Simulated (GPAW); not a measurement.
# TePb (Fm-3m) in GPAW: settings compared, part 2 of 3

GPAW 26.7.0. The steps go on from the part before.

### 3 Band structure, revPBE, spin-orbit coupling, no magnetisation

run.py

```python
import numpy as np
from ase.dft.bandgap import bandgap
from ase.io import write
from ase.spacegroup import crystal
from ase.units import GPa
from gpaw import GPAW, PW
from gpaw.spinorbit import soc_eigenstates

# Pb 4a
# Te 4b
atoms = crystal(['Pb', 'Te'],
                basis=[[0.0, 0.0, 0.0],
                       [0.5, 0.0, 0.0]],
                spacegroup=225, setting=1,  # Fm-3m
                cellpar=[6.462, 6.462, 6.462, 90.0, 90.0, 90.0],
                primitive_cell=True)

calc = GPAW(mode=PW(600),
            xc='revPBE',
            kpts={'size': (6, 6, 6), 'gamma': True},
            occupations={'name': 'fermi-dirac', 'width': 0.05},
            nbands=19,
            convergence={'density': 1e-05, 'energy': 1e-05},
            maxiter=150,
            txt='gpaw.txt')
atoms.calc = calc
energy = atoms.get_potential_energy()
forces = atoms.get_forces()
stress = atoms.get_stress()
calc.write('gs.gpw')
write('result.traj', atoms)
print(f'Energy: {energy:.6f} eV')
print('Forces (eV/A):')
print(forces.round(4))
print('Stress (GPa):', (stress / GPa).round(3))
print('Fermi level:', round(calc.get_fermi_level(), 4), 'eV')
print(f'Gap: {bandgap(calc)[0]:.4f} eV, direct: {bandgap(calc, direct=True)[0]:.4f} eV')

path = atoms.cell.bandpath('GXWKGLUWLK,UX', npoints=60, eps=1e-4)
bs_calc = calc.fixed_density(kpts=path, symmetry='off', nbands=32,
                             convergence={'bands': 'CBM+6.0', 'eigenstates': 1e-6}, txt='bands.txt')
bs = bs_calc.band_structure()
bs.write('bs.json')
print(f'Gap on the path: {bandgap(bs_calc)[0]:.4f} eV')

soc = soc_eigenstates(bs_calc, theta=54.7, phi=45)
np.savetxt('soc_bands.dat', soc.eigenvalues(), fmt='%.4f')
mesh = soc_eigenstates('gs.gpw', theta=54.7, phi=45)
np.savetxt('soc_mesh.dat', mesh.eigenvalues(), fmt='%.4f')
print('Fermi level with spin-orbit coupling:', round(mesh.fermi_level, 4), 'eV')
```

Potentials or basis: the program's PAW data sets (release 1.2.1) made for this functional, pw.

Started as:

```sh
$ OMP_NUM_THREADS=1 python run.py
```

gpaw.txt:

```text
__  _  _
 | _ |_)|_||  |
 |__||  | ||/\| - 26.7.0

Input parameters:
  mode=PW(ecut=600.0),
  convergence={'density': 1e-05, 'energy': 1e-05},
  kpts=MonkhorstPack(size=(6, 6, 6), gamma=True),
  maxiter=150,
  nbands=19,
  occupations=Occupations(name='fermi-dirac', width=0.05),
  xc=XC(name='revPBE')

Diagonalizing LCAO Hamiltonian
Converting LCAO to pw mode

                 Te

       Pb

Atoms  # Å, Bohr magnetons
|   | symbol |        x |        y |        z |    initial magnetic moments |
|---|--------|----------|----------|----------|-----------------------------|
| 0 |     Pb | 0.000000 | 0.000000 | 0.000000 | ( 0.0000,  0.0000,  0.0000) |
| 1 |     Te | 3.231000 | 3.231000 | 3.231000 | ( 0.0000,  0.0000,  0.0000) |

Unit cell  # Å
| periodic |        x |        y |        z |  lengths |    angles |
|----------|----------|----------|----------|----------|-----------|
|      yes | 0.000000 | 3.231000 | 3.231000 | 4.569324 | 60.000000 |
|      yes | 3.231000 | 0.000000 | 3.231000 | 4.569324 | 60.000000 |
|      yes | 3.231000 | 3.231000 | 0.000000 | 4.569324 | 60.000000 |

Number of symmetries: 48
Symmetry operations  # r_c * U_cc + t_c -> r_c
|    | kind |            matrix            |
|----|------|------------------------------|
|  0 |  σ   |  1, 0, 0,  1, 0,-1,  1,-1, 0 |
|  1 |  C2  |  1, 0, 0,  1,-1, 0,  1, 0,-1 |
|  2 |  E   |  1, 0, 0,  0, 1, 0,  0, 0, 1 |
|  3 |  σ   |  1, 0, 0,  0, 0, 1,  0, 1, 0 |
|  4 |  C4  |  1, 0,-1,  1, 0, 0,  1,-1, 0 |
|  5 |  S6  |  1, 0,-1,  1,-1, 0,  1, 0, 0 |
|  6 |  σ   |  1, 0,-1,  0, 1,-1,  0, 0,-1 |
[... 170 lines left out ...]
- Maximum integral of absolute [eigenst]ate change: 4e-08 eV^2 / valence electron
maximum number of iterations: 150

SCF iterations
|iter     | |      energy | eigst |  dens |
|---------|-|-------------|-------|-------|
|iter:   1| |   -7.281579 | -0.16 |       |
|iter:   2| |   -7.259661 | -1.97 | -1.35 |
|iter:   3| |   -7.173942 | -2.07 | -1.39 |
|iter:   4| |   -7.176714 | -3.71 | -1.99 |
|iter:   5| |   -7.177472 | -4.23 | -2.41 |
|iter:   6| |   -7.177491 | -5.64 | -3.28 |
|iter:   7| |   -7.177493c| -6.64 | -3.85 |
|iter:   8| |   -7.177493c| -7.63c| -4.57 |
|iter:   9| |   -7.177493c| -7.84c| -5.40c|

Converged in 9 steps
Energy contributions relative to reference atoms: (reference = -752082.883393)

Energy contributions:
  Kinetic:          21.662517
  Coulomb:         -21.814424
  Zero:              0.136194
  External:          0.000000
  Xc:               -7.161769
  Entropy:          -0.000020
  Spinorbit:         0.000000
  ----------------------------
  Free energy:      -7.177503
  Extrapolated:     -7.177493

dipole moment: (-27.286445, -27.286445, -27.286445)  # |e|*Ang

Fermi level: 6.155
Eigenvalues  # (at kpt = [0.000, 0.000, 0.000])
| band index |      eig [eV] | occ [0-2] |
|------------|---------------|-----------|
|          0 |       -11.013 |     2.000 |
|        ... |               |           |
|          2 |       -11.002 |     2.000 |
|          3 |       -11.002 |     2.000 |
|          4 |       -11.002 |     2.000 |
|          5 |        -6.228 |     2.000 |
|          6 |         0.255 |     2.000 |
|          7 |         4.382 |     2.000 |
[... 9 lines left out ...]
|         17 |        13.467 |     0.000 |
|         18 |        13.791 |     0.000 |

Gap: 0.736 eV
Transition (v -> c):
  (s=0, k=15, n=9, [0.50, 0.50, 0.50]) -> (s=0, k=15, n=10, [0.50, 0.50, 0.50])
No difference between direct/indirect transitions

Forces  # eV/Ang
|       x |       y |        z |
|---------|---------|----------|
| 0.00000 | 0.00000 | -0.00000 |  # Pb   0
| 0.00000 | 0.00000 |  0.00000 |  # Te   1

Stress tensor  # eV/Ang^3
|         x |         y |         z |
|-----------|-----------|-----------|
| -0.018473 |  0.000000 |  0.000000 |
|  0.000000 | -0.018473 | -0.000000 |
|  0.000000 | -0.000000 | -0.018473 |

# Writing to gs.gpw (mode='')
```

stdout:

```text
Energy: -7.177493 eV
Forces (eV/A):
[[ 0.  0. -0.]
 [ 0.  0.  0.]]
Stress (GPa): [-2.96 -2.96 -2.96 -0.    0.    0.  ]
Fermi level: 6.1551 eV
Gap: 0.7362 eV, direct: 0.7362 eV
Gap on the path: 0.7362 eV
Fermi level with spin-orbit coupling: 5.816 eV
```

bands.txt:

```text
Diagonalizing LCAO Hamiltonian
Converting LCAO to pw mode
convergence criteria:
- Maximum integral of absolute [eigenst]ate change: 1e-06 eV^2 / valence electron
maximum number of iterations: 150

SCF iterations
|iter     | |      energy | eigst |  dens |
|---------|-|-------------|-------|-------|
|iter:   1| |             | +0.15 |       |
[... 67 lines left out ...]
         [0.41071429, 0.41071429, 0.67857143],
         [0.39285714, 0.39285714, 0.71428571],
         [0.375     , 0.375     , 0.75      ],
         [0.625     , 0.25      , 0.625     ],
         [0.59375   , 0.1875    , 0.59375   ],
         [0.5625    , 0.125     , 0.5625    ],
         [0.53125   , 0.0625    , 0.53125   ],
         [0.5       , 0.        , 0.5       ]])),
  maxiter=150,
  nbands=32,
  occupations=Occupations(name='fermi-dirac', width=0.05),
  symmetry=Symmetry(point_group=False, time_reversal=False),
  xc=XC(name='revPBE')
```

Wall time 41 s (1 thread of AMD EPYC 9R14 (Zen 4), shared host); peak memory 0.31 GiB.

What came out:

```
Free energy             : -7.1775 eV
Pressure                : 3.0 GPa
Band gap on the k mesh  : 0.19 eV, indirect (least direct gap 0.31 eV)
Band gap along the path : 0.14 eV, indirect (least direct gap 0.30 eV)
```

Levels at the corners of the path, in eV from the valence-band top:
```tsv
point	band 17	band 18	band 19	band 20	band 21	band 22	band 23	band 24
Γ	-0.93	-0.93	-0.92	-0.92	2.31	2.33	4.97	4.97
X	-3.25	-3.25	-2.40	-2.40	3.38	3.38	4.37	4.37
W	-3.77	-3.77	-0.33	-0.33	1.51	1.51	5.27	5.27
K	-2.63	-2.62	-1.81	-1.81	2.97	2.97	4.20	4.20
Γ	-0.93	-0.93	-0.92	-0.92	2.31	2.33	4.97	4.97
L	-0.60	-0.60	-0.22	-0.22	0.16	0.16	1.44	1.44
U	-2.62	-2.62	-1.81	-1.81	2.97	2.97	4.20	4.20
W	-3.77	-3.77	-0.33	-0.33	1.51	1.51	5.27	5.27
L	-0.60	-0.60	-0.22	-0.22	0.16	0.16	1.44	1.44
K	-2.63	-2.62	-1.81	-1.81	2.97	2.97	4.20	4.20
U	-2.62	-2.62	-1.81	-1.81	2.97	2.97	4.20	4.20
X	-3.25	-3.25	-2.40	-2.40	3.38	3.38	4.37	4.37
```

Caveat: spin-orbit coupling was added after a scalar SCF, so levels and gaps hold it while energy, forces, pressure and moments don't; this program's spin-orbit splittings come out too wide for heavy elements.

### 4 Equation of state, vdW-DF2

run.py

```python
from ase.eos import EquationOfState
from ase.io import Trajectory, read
from ase.units import GPa
from gpaw import GPAW, PW

atoms = read('POSCAR')

traj = Trajectory('eos.traj', 'w')
volumes, energies = [], []
for x in [0.94, 0.96, 0.98, 1.0, 1.02, 1.04, 1.06]:
    a = atoms.copy()
    a.set_cell(atoms.cell * x**(1 / 3), scale_atoms=True)
    calc = GPAW(mode=PW(600),
                xc={'name': 'vdW-DF2', 'backend': 'libvdwxc'},
                kpts={'size': (6, 6, 6), 'gamma': True},
                occupations={'name': 'fermi-dirac', 'width': 0.05},
                nbands=19,
                convergence={'density': 1e-05, 'energy': 1e-05},
                maxiter=150,
                txt=f'eos-{x:.2f}.txt')
    a.calc = calc
    energies.append(a.get_potential_energy(force_consistent=True))
    volumes.append(a.get_volume())
    calc.write(f'eos-{x:.2f}.gpw')
    traj.write(a)
    print(f'{x:.2f} {volumes[-1]:10.4f} A^3 {energies[-1]:14.6f} eV', flush=True)

v0, e0, B = EquationOfState(volumes, energies, eos='birchmurnaghan').fit()
print(f'V0 = {v0:.4f} A^3, E0 = {e0:.6f} eV, B0 = {B / GPa:.2f} GPa')
```

POSCAR

```
TePb
1.0
    0.0000000000      3.2310000000      3.2310000000
    3.2310000000      0.0000000000      3.2310000000
    3.2310000000      3.2310000000      0.0000000000
Pb Te
1 1
Direct
    0.0000000000      0.0000000000      0.0000000000
    0.5000000000      0.5000000000      0.5000000000
```

Potentials or basis: GPAW PAW data sets (gpaw-data 1.2.1), pw.

Started as:

```sh
$ OMP_NUM_THREADS=1 python run.py
```

Standard output:

```text
__  _  _
 | _ |_)|_||  |
 |__||  | ||/\| - 26.7.0

Input parameters:
  mode=PW(ecut=600.0),
  convergence={'density': 1e-05, 'energy': 1e-05},
  kpts=MonkhorstPack(size=(6, 6, 6), gamma=True),
  maxiter=150,
  nbands=19,
  occupations=Occupations(name='fermi-dirac', width=0.05),
  xc=XC(name='vdW-DF2', backend='libvdwxc')

Diagonalizing LCAO Hamiltonian
Converting LCAO to pw mode

                 Te

       Pb

Atoms  # Å, Bohr magnetons
|   | symbol |        x |        y |        z |    initial magnetic moments |
|---|--------|----------|----------|----------|-----------------------------|
| 0 |     Pb | 0.000000 | 0.000000 | 0.000000 | ( 0.0000,  0.0000,  0.0000) |
| 1 |     Te | 3.187332 | 3.187332 | 3.187332 | ( 0.0000,  0.0000,  0.0000) |

Unit cell  # Å
| periodic |        x |        y |        z |  lengths |    angles |
|----------|----------|----------|----------|----------|-----------|
|      yes | 0.000000 | 3.187332 | 3.187332 | 4.507569 | 60.000000 |
|      yes | 3.187332 | 0.000000 | 3.187332 | 4.507569 | 60.000000 |
|      yes | 3.187332 | 3.187332 | 0.000000 | 4.507569 | 60.000000 |

Number of symmetries: 48
Symmetry operations  # r_c * U_cc + t_c -> r_c
|    | kind |            matrix            |
|----|------|------------------------------|
|  0 |  σ   |  1, 0, 0,  1, 0,-1,  1,-1, 0 |
|  1 |  C2  |  1, 0, 0,  1,-1, 0,  1, 0,-1 |
|  2 |  E   |  1, 0, 0,  0, 1, 0,  0, 0, 1 |
|  3 |  σ   |  1, 0, 0,  0, 0, 1,  0, 1, 0 |
|  4 |  C4  |  1, 0,-1,  1, 0, 0,  1,-1, 0 |
|  5 |  S6  |  1, 0,-1,  1,-1, 0,  1, 0, 0 |
|  6 |  σ   |  1, 0,-1,  0, 1,-1,  0, 0,-1 |
|  7 |  C3  |  1, 0,-1,  0, 0,-1,  0, 1,-1 |
|  8 |  S6  |  1,-1, 0,  1, 0, 0,  1, 0,-1 |
|  9 |  C4  |  1,-1, 0,  1, 0,-1,  1, 0, 0 |
| 10 |  C3  |  1,-1, 0,  0,-1, 1,  0,-1, 0 |
| 11 |  σ   |  1,-1, 0,  0,-1, 0,  0,-1, 1 |
| 12 |  σ   |  0, 1, 0,  1, 0, 0,  0, 0, 1 |
| 13 |  C4  |  0, 1, 0,  0, 1,-1, -1, 1, 0 |
| 14 |  C3  |  0, 1, 0,  0, 0, 1,  1, 0, 0 |
| 15 |  S6  |  0, 1, 0, -1, 1, 0,  0, 1,-1 |
| 16 |  C2  |  0, 1,-1,  1, 0,-1,  0, 0,-1 |
| 17 |  σ   |  0, 1,-1,  0, 1, 0, -1, 1, 0 |
| 18 |  S4  |  0, 1,-1,  0, 0,-1,  1, 0,-1 |
| 19 |  C4  |  0, 1,-1, -1, 1, 0,  0, 1, 0 |
| 20 |  C3  |  0, 0, 1,  1, 0, 0,  0, 1, 0 |
| 21 |  σ   |  0, 0, 1,  0, 1, 0,  1, 0, 0 |
| 22 |  S6  |  0, 0, 1,  0,-1, 1, -1, 0, 1 |
| 23 |  C4  |  0, 0, 1, -1, 0, 1,  0,-1, 1 |
| 24 |  S4  |  0, 0,-1,  1, 0,-1,  0, 1,-1 |
| 25 |  C3  |  0, 0,-1,  0, 1,-1,  1, 0,-1 |
| 26 |  C2  |  0, 0,-1,  0,-1, 0, -1, 0, 0 |
| 27 |  S6  |  0, 0,-1, -1, 0, 0,  0,-1, 0 |
| 28 |  S4  |  0,-1, 1,  1,-1, 0,  0,-1, 0 |
| 29 |  C4  |  0,-1, 1,  0, 0, 1, -1, 0, 1 |
| 30 |  C2  |  0,-1, 1,  0,-1, 0,  1,-1, 0 |
[... 92 lines left out ...]
    Z:       52.0
    valence: 6
    core:    46
    charge:  0.0  # [|e|]
    compensation charges:
      type: gauss
      rc: 0.36  # [Å]
      lmax: 2
    cutoffs:
      filter: 2.09  # [Å]
      core: 3.17  # [Å]
    projectors
    | kind |    occ | energy [eV] | rcut [Å] |
    |------|--------|-------------|----------|
    |   5s |  2.000 |     -15.089 |    1.180 |
    |   5p |  4.000 |      -5.955 |    1.196 |
    |    s |        |      12.123 |    1.180 |
    |    p |        |      21.256 |    1.196 |
    |    d |        |       0.000 |    1.238 |

    Using partial waves for Te as LCAO basis

Reference energy: -752065.146798  # eV

eigensolver:
  PPCG
  Converge bands: occupied
  niter=2

density mixing:
  MSR1-Mixer
  Pratt-step length: 0.05
  Maximum mixing coefficient: 0.75
  Old densities: 10
  SVD Regularization: 0.005
  Good broyden scale: 1.0
  Trust region scale: 1.0
  Backstep threshold: 4.0
  History deletion threshold: 6.0
  Fourier metric: weight=20.0, sigma=0.015

occupation numbers:
  Fermi-Dirac:
    width: 0.0500  # eV

poisson solver:
  ecut: 4800.0  # eV

xc functional:
  name: vdW-DF2 with libvdwxc
  Mode: serial
  Semilocal: GGA_X_RPW86+LDA_C_PW with 2 nearest neighbor stencil
  Local blocksize: 54 x 54 x 54
  PAW datasets: PBE

convergence criteria:
- Maximum integral of absolute [dens]ity change: 1e-05 electrons / valence electron
- Maximum [total energy] change in last 3 cyles: 1e-05 eV / valence electron
- Maximum integral of absolute [eigenst]ate change: 4e-08 eV^2 / valence electron
maximum number of iterations: 150

SCF iterations
|iter     | |      energy | eigst |  dens |
|---------|-|-------------|-------|-------|
|iter:   1| | -295.885127 | -0.00 |       |
|iter:   2| | -295.857291 | -2.00 | -1.30 |
|iter:   3| | -295.749900 | -1.76 | -1.35 |
|iter:   4| | -295.752694 | -2.95 | -1.95 |
|iter:   5| | -295.753865 | -4.00 | -2.33 |
|iter:   6| | -295.753980 | -4.96 | -3.03 |
|iter:   7| | -295.753986c| -6.34 | -3.72 |
|iter:   8| | -295.753986c| -7.49c| -4.24 |
|iter:   9| | -295.753986c| -7.66c| -5.04c|

Converged in 9 steps
Energy contributions relative to reference atoms: (reference = -752065.146798)

Energy contributions:
  Kinetic:          17.726963
  Coulomb:         -16.241318
  Zero:             -0.642356
  External:          0.000000
  Xc:             -296.597259
  Entropy:          -0.000032
  Spinorbit:         0.000000
  ----------------------------
  Free energy:    -295.754002
  Extrapolated:   -295.753986

dipole moment: (-26.710532, -26.710532, -26.710532)  # |e|*Ang

Fermi level: 6.763
Eigenvalues  # (at kpt = [0.000, 0.000, 0.000])
| band index |      eig [eV] | occ [0-2] |
|------------|---------------|-----------|
|          0 |       -10.663 |     2.000 |
|        ... |               |           |
|          2 |       -10.639 |     2.000 |
|          3 |       -10.639 |     2.000 |
|          4 |       -10.639 |     2.000 |
|          5 |        -5.963 |     2.000 |
|          6 |         0.852 |     2.000 |
|          7 |         4.849 |     2.000 |
[... 9 lines left out ...]
|         17 |        14.562 |     0.000 |
|         18 |        14.661 |     0.000 |

Gap: 0.681 eV
Transition (v -> c):
  (s=0, k=15, n=9, [0.50, 0.50, 0.50]) -> (s=0, k=15, n=10, [0.50, 0.50, 0.50])
No difference between direct/indirect transitions
# Writing to eos-0.96.gpw (mode='')
```

stdout:

```text
0.94    63.4116 A^3    -295.667195 eV
0.96    64.7608 A^3    -295.754002 eV
0.98    66.1100 A^3    -295.828217 eV
1.00    67.4592 A^3    -295.891001 eV
1.02    68.8083 A^3    -295.943407 eV
1.04    70.1575 A^3    -295.986547 eV
1.06    71.5067 A^3    -296.021155 eV
<dir> UserWarning: The minimum volume of your fit is not in your volumes.  You may not have a minimum in your dataset!
  warnings.warn(
V0 = 78.3047 A^3, E0 = -296.092198 eV, B0 = 32.65 GPa
```

eos-0.94.txt:

```text
SCF iterations
|iter     | |      energy | eigst |  dens |
|---------|-|-------------|-------|-------|
|iter:   1| | -295.791421 | +0.00 |       |
|iter:   2| | -295.765817 | -2.00 | -1.31 |
|iter:   3| | -295.663441 | -1.77 | -1.35 |
|iter:   4| | -295.665943 | -2.97 | -1.96 |
[... 30 lines left out ...]
|          2 |       -10.389 |     2.000 |
|          3 |       -10.389 |     2.000 |
|          4 |       -10.389 |     2.000 |
|          5 |        -5.853 |     2.000 |
|          6 |         1.205 |     2.000 |
|          7 |         5.059 |     2.000 |
[... 9 lines left out ...]
|         17 |        14.957 |     0.000 |
|         18 |        14.966 |     0.000 |

Gap: 0.636 eV
Transition (v -> c):
  (s=0, k=15, n=9, [0.50, 0.50, 0.50]) -> (s=0, k=15, n=10, [0.50, 0.50, 0.50])
No difference between direct/indirect transitions
# Writing to eos-0.94.gpw (mode='')
```

Wall time 69 s (1 thread of AMD EPYC 9R14 (Zen 4), shared host); peak memory 0.41 GiB.

What came out:

| Item | Value |
| --- | --- |
| Equilibrium volume | 39.15 Å³/atom (rough: see the caveat) |
| Bulk modulus | 33 GPa (rough) |

Energy against volume, from the lowest point:
| volume (Å³/atom) | energy (meV/atom) |
| --- | --- |
| 31.706 | 176.98 |
| 32.380 | 133.58 |
| 33.055 | 96.47 |
| 33.730 | 65.08 |
| 34.404 | 38.87 |
| 35.079 | 17.30 |
| 35.753 | 0.00 |

Caveat: the minimum lies near or beyond the end of the volumes run; the PAW data sets were made with another functional, which shifts forces and pressure a little. The run has no spin-orbit coupling, so splittings on Pb, Te are missing.

(Part 2 of 3 ends here.)
